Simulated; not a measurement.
Geometry optimisation: input, command and trajectory.

```yaml
crystal:
  lattice:
    - [0.0, 0.0, 8.3612182313]
    - [7.5364148001, -4.3511511137, 0.0]
    - [1.0e-10, 8.7023022272, 0.0]
  atoms:
    - { symbol: Be, position: [0.0, 0.1666666667, 0.3333333333], spin: 0.25 }
    - { symbol: B, position: [0.0, 0.6666666667, 0.3333333333] }
    - { symbol: B, position: [0.0, 0.5, 0.5] }
    - { symbol: B, position: [0.0, 0.3333333333, 0.6666666667] }
    - { symbol: B, position: [0.0, 0.1666666667, 0.8333333333] }
    - { symbol: B, position: [0.0, 0.0, 0.5] }
    - { symbol: B, position: [0.0, 0.8333333333, 0.6666666667] }
    - { symbol: B, position: [0.0, 0.6666666667, 0.8333333333] }
    - { symbol: B, position: [0.0, 0.5, 0.0] }
    - { symbol: B, position: [0.0, 0.3333333333, 0.1666666667] }
    - { symbol: B, position: [0.0, 0.0, 0.0] }
    - { symbol: B, position: [0.0, 0.8333333333, 0.1666666667] }
    - { symbol: B, position: [0.5, 0.0, 0.1666666667] }
    - { symbol: B, position: [0.5, 0.5, 0.1666666667] }
    - { symbol: B, position: [0.5, 0.3333333333, 0.3333333333] }
    - { symbol: B, position: [0.5, 0.1666666667, 0.5] }
    - { symbol: B, position: [0.5, 0.0, 0.6666666667] }
    - { symbol: B, position: [0.5, 0.8333333333, 0.3333333333] }
    - { symbol: B, position: [0.5, 0.6666666667, 0.5] }
    - { symbol: B, position: [0.5, 0.5, 0.6666666667] }
    - { symbol: B, position: [0.5, 0.3333333333, 0.8333333333] }
    - { symbol: B, position: [0.5, 0.1666666667, 0.0] }
    - { symbol: B, position: [0.5, 0.8333333333, 0.8333333333] }
    - { symbol: B, position: [0.5, 0.6666666667, 0.0] }
    - { symbol: "N", position: [0.0, 0.0, 0.1666666667], spin: 0.25 }
    - { symbol: "N", position: [0.0, 0.5, 0.1666666667] }
    - { symbol: "N", position: [0.0, 0.3333333333, 0.3333333333], spin: 0.25 }
    - { symbol: "N", position: [0.0, 0.1666666667, 0.5], spin: 0.25 }
    - { symbol: "N", position: [0.0, 0.0, 0.6666666667] }
    - { symbol: "N", position: [0.0, 0.8333333333, 0.3333333333] }
    - { symbol: "N", position: [0.0, 0.6666666667, 0.5] }
    - { symbol: "N", position: [0.0, 0.5, 0.6666666667] }
    - { symbol: "N", position: [0.0, 0.3333333333, 0.8333333333] }
    - { symbol: "N", position: [0.0, 0.1666666667, 0.0] }
    - { symbol: "N", position: [0.0, 0.8333333333, 0.8333333333] }
    - { symbol: "N", position: [0.0, 0.6666666667, 0.0] }
    - { symbol: "N", position: [0.5, 0.1666666667, 0.1666666667] }
    - { symbol: "N", position: [0.5, 0.6666666667, 0.1666666667] }
    - { symbol: "N", position: [0.5, 0.5, 0.3333333333] }
    - { symbol: "N", position: [0.5, 0.3333333333, 0.5] }
    - { symbol: "N", position: [0.5, 0.1666666667, 0.6666666667] }
    - { symbol: "N", position: [0.5, 0.0, 0.3333333333] }
    - { symbol: "N", position: [0.5, 0.8333333333, 0.5] }
    - { symbol: "N", position: [0.5, 0.6666666667, 0.6666666667] }
    - { symbol: "N", position: [0.5, 0.5, 0.8333333333] }
    - { symbol: "N", position: [0.5, 0.3333333333, 0.0] }
    - { symbol: "N", position: [0.5, 0.0, 0.8333333333] }
    - { symbol: "N", position: [0.5, 0.8333333333, 0.0] }
  host:
    lattice:
      - [2.5121382667, 0.0, 0.0]
      - [-1.2560691333, 2.1755755568, 0.0]
      - [0.0, 0.0, 8.3612182313]
    atoms:
      - { symbol: B, position: [0.0, 0.0, 0.0] }
      - { symbol: B, position: [0.3333333333, 0.6666666667, 0.5] }
      - { symbol: "N", position: [0.3333333333, 0.6666666667, 0.0] }
      - { symbol: "N", position: [0.6666666667, 0.3333333333, 0.5] }
basis:
  ecutwfc: 420
  xc_grid: 2
kpoints:
  mp_grid: { grid: [2, 2, 2], shift: [0.0, 0.0, 0.0] }
hamiltonian:
  xc: pbe
scf:
  occupations: { method: gaussian, width: 0.01 }
output:
  forces: true
  stress: false
  eigenvalues: true
  populations: true
  charged_corrections:
    defect_position: [0.0, 0.16666667, 0.33333333]
    epsilon: [[5.4626, 0.0, 0.0], [0.0, 5.4626, 0.0], [0.0, 0.0, 2.1349]]
magnetization:
  spin_polarized: true
relax:
  adjacent_minimum: "off"
  f_tol: 0.025
  max_steps: 45
```

```bash
dft run input.yaml --threads 4 --pin off --max-ram 6144MiB --backend cpu --events-out ev --progress --plain --runs-dir out
```

Level of theory: DFT PBE, scalar-relativistic, plane waves, PAW.

The cell holds a point defect: Be on a B site (a), neutral.

Of 5 frames 3 are shown, positions in Å and forces in eV/Å; the SCF threshold varies from step to step.

```xyz
48
Lattice="0.0000 0.0000 8.3612 7.5364 -4.3512 0.0000 0.0000 8.7023 0.0000" Properties=species:S:1:pos:R:3:forces:R:3 pbc="T T T" step=1 free_energy_over_end_meV_per_atom=14.51
Be    1.2561    2.1756    0.0000    0.0000    0.0000    0.0000
B     5.0243    0.0000    0.0000    0.0708   -0.0409    0.0000
B     3.7682    2.1756    0.0000   -0.7073   -0.7529    0.0000
B     2.5121    4.3512    0.0000   -1.0057   -0.2361    0.0000
B     1.2561    6.5267    0.0000    0.0000    0.0817    0.0000
B     0.0000    4.3512    0.0000    1.0057   -0.2361    0.0000
B     6.2803    2.1756    0.0000    0.0000    0.0000    0.0000
B     5.0243    4.3512    0.0000   -0.0708   -0.0409    0.0000
B     3.7682   -2.1756    0.0000    0.0000    0.0000    0.0000
B     2.5121    0.0000    0.0000    0.2984    0.9890    0.0000
B     0.0000    0.0000    0.0000   -0.2984    0.9890    0.0000
B     6.2803   -2.1756    0.0000    0.7073   -0.7529    0.0000
B     0.0000    1.4504    4.1806    0.0297    0.0171    0.0000
B     3.7682   -0.7252    4.1806   -0.0019    0.0204    0.0000
B     2.5121    1.4504    4.1806   -0.0297    0.0171    0.0000
B     1.2561    3.6260    4.1806    0.0000   -0.0343    0.0000
B     0.0000    5.8015    4.1806    0.0168   -0.0118    0.0000
B     6.2803   -0.7252    4.1806    0.0445   -0.0257    0.0000
B     5.0243    1.4504    4.1806   -0.0186   -0.0086    0.0000
B     3.7682    3.6260    4.1806   -0.0445   -0.0257    0.0000
B     2.5121    5.8015    4.1806   -0.0168   -0.0118    0.0000
B     1.2561   -0.7252    4.1806    0.0000    0.0514    0.0000
B     6.2803    3.6260    4.1806    0.0019    0.0204    0.0000
B     5.0243   -2.9008    4.1806    0.0186   -0.0086    0.0000
N     0.0000    1.4504    0.0000   -4.2151   -2.4336    0.0000
N     3.7682   -0.7252    0.0000    0.0943   -0.3596    0.0000
N     2.5121    1.4504    0.0000    4.2151   -2.4336    0.0000
N     1.2561    3.6260    0.0000    0.0000    4.8672    0.0000
N     0.0000    5.8015    0.0000   -0.2643    0.2615    0.0000
N     6.2803   -0.7252    0.0000   -0.4960    0.2864    0.0000
N     5.0243    1.4504    0.0000    0.3586    0.0982    0.0000
N     3.7682    3.6260    0.0000    0.4960    0.2864    0.0000
N     2.5121    5.8015    0.0000    0.2643    0.2615    0.0000
N     1.2561   -0.7252    0.0000    0.0000   -0.5727    0.0000
N     6.2803    3.6260    0.0000   -0.0943   -0.3596    0.0000
N     5.0243   -2.9008    0.0000   -0.3586    0.0982    0.0000
N     1.2561    0.7252    4.1806    0.0000   -0.0251    0.0000
N     5.0243   -1.4504    4.1806   -0.0124   -0.0004    0.0000
N     3.7682    0.7252    4.1806    0.0220   -0.0127    0.0000
N     2.5121    2.9008    4.1806    0.0218    0.0126    0.0000
N     1.2561    5.0763    4.1806    0.0000    0.0254    0.0000
N     0.0000    2.9008    4.1806   -0.0218    0.0126    0.0000
N     6.2803    0.7252    4.1806   -0.0058    0.0109    0.0000
N     5.0243    2.9008    4.1806    0.0124   -0.0004    0.0000
N     3.7682    5.0763    4.1806    0.0058    0.0109    0.0000
N     2.5121   -1.4504    4.1806    0.0065   -0.0105    0.0000
N     0.0000    7.2519    4.1806   -0.0065   -0.0105    0.0000
N     6.2803   -3.6260    4.1806   -0.0220   -0.0127    0.0000
48
Lattice="0.0000 0.0000 8.3612 7.5364 -4.3512 0.0000 0.0000 8.7023 0.0000" Properties=species:S:1:pos:R:3:forces:R:3 pbc="T T T" step=2 free_energy_over_end_meV_per_atom=2.81
Be    1.2561    2.1756    0.0000    0.0000    0.0000    0.0000
B     5.0332   -0.0051    0.0000    0.0517   -0.0299    0.0000
B     3.7826    2.1641    0.0000   -0.4606   -0.3459    0.0000
B     2.5094    4.3694    0.0000   -0.5299   -0.2259    0.0000
B     1.2561    6.5370    0.0000    0.0000    0.0597    0.0000
B     0.0027    4.3694    0.0000    0.5299   -0.2259    0.0000
B     6.2803    2.1756    0.0000    0.0000    0.0000    0.0000
B     5.0154    4.3460    0.0000   -0.0517   -0.0299    0.0000
B     3.7682   -2.1756    0.0000    0.0000    0.0000    0.0000
B     2.5293   -0.0068    0.0000    0.0693    0.5718    0.0000
B    -0.0171   -0.0068    0.0000   -0.0693    0.5718    0.0000
B     6.2659   -2.1870    0.0000    0.4606   -0.3459    0.0000
B     0.0003    1.4505    4.1806    0.0092    0.0053    0.0000
B     3.7682   -0.7250    4.1806   -0.0009    0.0080    0.0000
B     2.5119    1.4505    4.1806   -0.0092    0.0053    0.0000
B     1.2561    3.6256    4.1806    0.0000   -0.0107    0.0000
B     0.0002    5.8015    4.1806    0.0065   -0.0047    0.0000
B     6.2808   -0.7255    4.1806    0.0160   -0.0093    0.0000
B     5.0241    1.4503    4.1806   -0.0074   -0.0033    0.0000
B     3.7678    3.6257    4.1806   -0.0160   -0.0093    0.0000
B     2.5120    5.8015    4.1806   -0.0065   -0.0047    0.0000
B     1.2561   -0.7247    4.1806    0.0000    0.0185    0.0000
B     6.2803    3.6261    4.1806    0.0009    0.0080    0.0000
B     5.0244   -2.9009    4.1806    0.0074   -0.0033    0.0000
N    -0.0469    1.4233    0.0000   -1.7918   -1.0345    0.0000
N     3.7804   -0.7339    0.0000    0.0302   -0.2146    0.0000
N     2.5591    1.4233    0.0000    1.7918   -1.0345    0.0000
N     1.2561    3.6801    0.0000    0.0000    2.0690    0.0000
N    -0.0014    5.8164    0.0000   -0.1708    0.1334    0.0000
N     6.2835   -0.7270    0.0000   -0.2675    0.1545    0.0000
N     5.0379    1.4442    0.0000    0.2009    0.0812    0.0000
N     3.7650    3.6241    0.0000    0.2675    0.1545    0.0000
N     2.5136    5.8164    0.0000    0.1708    0.1334    0.0000
N     1.2561   -0.7215    0.0000    0.0000   -0.3089    0.0000
N     6.2682    3.6173    0.0000   -0.0302   -0.2146    0.0000
N     5.0107   -2.9070    0.0000   -0.2009    0.0812    0.0000
N     1.2561    0.7252    4.1806    0.0000   -0.0092    0.0000
N     5.0243   -1.4504    4.1806   -0.0053   -0.0004    0.0000
N     3.7682    0.7252    4.1806    0.0087   -0.0050    0.0000
N     2.5121    2.9008    4.1806    0.0079    0.0046    0.0000
N     1.2561    5.0763    4.1806    0.0000    0.0100    0.0000
N     0.0000    2.9008    4.1806   -0.0079    0.0046    0.0000
N     6.2804    0.7252    4.1806   -0.0023    0.0048    0.0000
N     5.0242    2.9008    4.1806    0.0053   -0.0004    0.0000
N     3.7682    5.0763    4.1806    0.0023    0.0048    0.0000
N     2.5121   -1.4503    4.1806    0.0030   -0.0044    0.0000
N     0.0000    7.2520    4.1806   -0.0030   -0.0044    0.0000
N     6.2803   -3.6260    4.1806   -0.0087   -0.0050    0.0000
48
Lattice="0.0000 0.0000 8.3612 7.5364 -4.3512 0.0000 0.0000 8.7023 0.0000" Properties=species:S:1:pos:R:3:forces:R:3 pbc="T T T" step=5 free_energy_over_end_meV_per_atom=0.00
Be    1.2561    2.1756    0.0000    0.0000    0.0000    0.0000
B     5.0386   -0.0083    0.0000   -0.0049    0.0028    0.0000
B     3.7892    2.1562    0.0000    0.0002    0.0076    0.0000
B     2.5058    4.3790    0.0000    0.0067   -0.0036    0.0000
B     1.2561    6.5433    0.0000    0.0000   -0.0056    0.0000
B     0.0063    4.3790    0.0000   -0.0067   -0.0036    0.0000
B     6.2803    2.1756    0.0000    0.0000    0.0000    0.0000
B     5.0100    4.3429    0.0000    0.0049    0.0028    0.0000
B     3.7682   -2.1756    0.0000    0.0000    0.0000    0.0000
B     2.5394   -0.0085    0.0000   -0.0065   -0.0040    0.0000
B    -0.0273   -0.0085    0.0000    0.0065   -0.0040    0.0000
B     6.2593   -2.1950    0.0000   -0.0002    0.0076    0.0000
B     0.0003    1.4506    4.1806    0.0025    0.0014    0.0000
B     3.7682   -0.7249    4.1806   -0.0004    0.0017    0.0000
B     2.5118    1.4506    4.1806   -0.0025    0.0014    0.0000
B     1.2561    3.6256    4.1806    0.0000   -0.0029    0.0000
B     0.0002    5.8014    4.1806    0.0013   -0.0012    0.0000
B     6.2809   -0.7255    4.1806    0.0033   -0.0019    0.0000
B     5.0241    1.4502    4.1806   -0.0017   -0.0005    0.0000
B     3.7676    3.6256    4.1806   -0.0033   -0.0019    0.0000
B     2.5119    5.8014    4.1806   -0.0013   -0.0012    0.0000
B     1.2561   -0.7245    4.1806    0.0000    0.0038    0.0000
B     6.2803    3.6262    4.1806    0.0004    0.0017    0.0000
B     5.0245   -2.9009    4.1806    0.0017   -0.0005    0.0000
N    -0.0838    1.4020    0.0000   -0.0034   -0.0019    0.0000
N     3.7874   -0.7411    0.0000    0.0066   -0.0025    0.0000
N     2.5960    1.4020    0.0000    0.0034   -0.0019    0.0000
N     1.2561    3.7227    0.0000    0.0000    0.0039    0.0000
N    -0.0042    5.8261    0.0000    0.0012    0.0070    0.0000
N     6.2843   -0.7275    0.0000    0.0056   -0.0032    0.0000
N     5.0476    1.4417    0.0000    0.0055   -0.0045    0.0000
N     3.7642    3.6237    0.0000   -0.0056   -0.0032    0.0000
N     2.5163    5.8261    0.0000   -0.0012    0.0070    0.0000
N     1.2561   -0.7206    0.0000    0.0000    0.0065    0.0000
N     6.2612    3.6101    0.0000   -0.0066   -0.0025    0.0000
N     5.0009   -2.9094    0.0000   -0.0055   -0.0045    0.0000
N     1.2561    0.7252    4.1806    0.0000   -0.0030    0.0000
N     5.0243   -1.4504    4.1806   -0.0013   -0.0003    0.0000
N     3.7682    0.7252    4.1806    0.0032   -0.0019    0.0000
N     2.5121    2.9007    4.1806    0.0026    0.0015    0.0000
N     1.2561    5.0763    4.1806    0.0000    0.0037    0.0000
N     0.0000    2.9007    4.1806   -0.0026    0.0015    0.0000
N     6.2804    0.7252    4.1806   -0.0004    0.0012    0.0000
N     5.0242    2.9007    4.1806    0.0013   -0.0003    0.0000
N     3.7682    5.0763    4.1806    0.0004    0.0012    0.0000
N     2.5121   -1.4503    4.1806    0.0009   -0.0010    0.0000
N     0.0000    7.2520    4.1806   -0.0009   -0.0010    0.0000
N     6.2803   -3.6260    4.1806   -0.0032   -0.0019    0.0000
```

Time: 61 s on 4 threads of Arm Neoverse V2 (shared host), peak memory 1.9 GiB.